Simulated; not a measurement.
Relaxed sheet of NiO₂, cell area A = 6.844 Å²:

```yaml
crystal:
  lattice:
    - [2.81117, 0.00000, 0.00000]
    - [-1.40559, 2.43454, 0.00000]
    - [0.00000, 0.00000, 29.76633]
  periodic: [true, true, false]
  atoms:
    - { symbol: O, position: [0.99663, 0.99327, 0.46823] }
    - { symbol: Ni, position: [0.32997, 0.65993, 0.50000] }
    - { symbol: O, position: [0.66330, 0.32659, 0.53177] }
```

These are results of DFT PBE+D3(BJ), scalar-relativistic, plane waves, PAW, not measurements. Settings: cutoff 420 eV, Γ-centred mesh 12×12×1 on the computed 3-atom cell, Gaussian smearing of 0.02 eV; no spin polarisation. The sheet is isolated along c (Coulomb cut-off).

Under biaxial strain, atoms relaxed, stress positive in compression; ΔE is the free energy at this smearing, of which the stress is the derivative:

```
strain (%)  σxx (N/m)  σyy (N/m)  ΔE (meV/cell) thickness (Å)
        -2      3.826      3.826          31.28          1.941
        +2     -3.303     -3.303          29.46          1.843
```

(1) Which in-plane elastic constants follow from the stresses?

(2) Do the energies agree?

(3) The unstrained thickness between the outer atoms is 1.891 Å. How does it respond?

(4) The gap on the k mesh is 1.427 eV at −2 %, 1.319 eV unstrained and 1.216 eV at +2 %. What is its slope?

## Answers

(1) With εxx = εyy = ε the tension along x is (C11 + C12)ε. The central difference gives C11 + C12 = (3.826 − (-3.303))/0.04 = 178.2 N/m and C22 + C12 = 178.2 N/m. The layer modulus for a change of area, (C11 + C22 + 2C12)/4, is 89.1 N/m.

(2) The second difference [ΔE(−ε) + ΔE(+ε)]/(A·ε²) = (31.28 + 29.46) meV/(6.844 Å² × 0.0004) × 16.02 N/m per eV/Å² = 355.4 N/m should equal C11 + C22 + 2C12 = 356.4 N/m; they differ by 0.3 %, so the two routes agree. The stress in compression and in tension differ in size because of the third-order constants.

(3) d ln t/dε = (1.843 − 1.941)/(1.891 × 0.04) = -1.30: the sheet thins as it is stretched, as its bonds turn towards the plane.

(4) On the stretched side -51 meV a percent, on the compressed side -54 meV a percent.

The sheet resists compression more strongly than stretching, as expected for bonds whose repulsion rises steeply at short range. Its thinning, with a logarithmic slope of -1.30, is well short of what rigid Ni–O bonds would demand at this geometry, so the bonds lengthen as well as turn, and the stiffness reflects both bond stretching and angle bending.

The gap falls steadily from compression to tension. In the usual ligand-field picture of octahedral Ni(IV), with filled t2g and empty eg* levels, the conduction band is σ-antibonding between Ni 3d and O 2p. Longer bonds weaken that overlap and probably lower this band towards the valence states. Stretching also flattens the octahedra further, which may split the t2g-derived states and contribute to the closing; the gaps alone can't separate the two effects.

Because equal strain along both axes fixes only the sum of C11 and C12, neither the Poisson ratio nor the resistance to in-plane shear follows from these data.

Wall-clock times with 3 atoms in the input, where recorded: PBE+D3(BJ) relaxation (5 runs), 7.2 to 9.6 s each; PBE+D3(BJ) cell relaxation (2 runs), 19 to 27 s each. They ran on 2 threads of Intel Xeon 6975P-C (Granite Rapids) or Intel Xeon Platinum 8259CL (Skylake/Cascade Lake). Launch command: `dft run input.yaml --threads 2 --pin off --max-ram 5120MiB --backend cpu --events-out ev --progress --plain --runs-dir out`. This isn't a like-for-like benchmark. The hosts were shared with other jobs. The program was a development build.
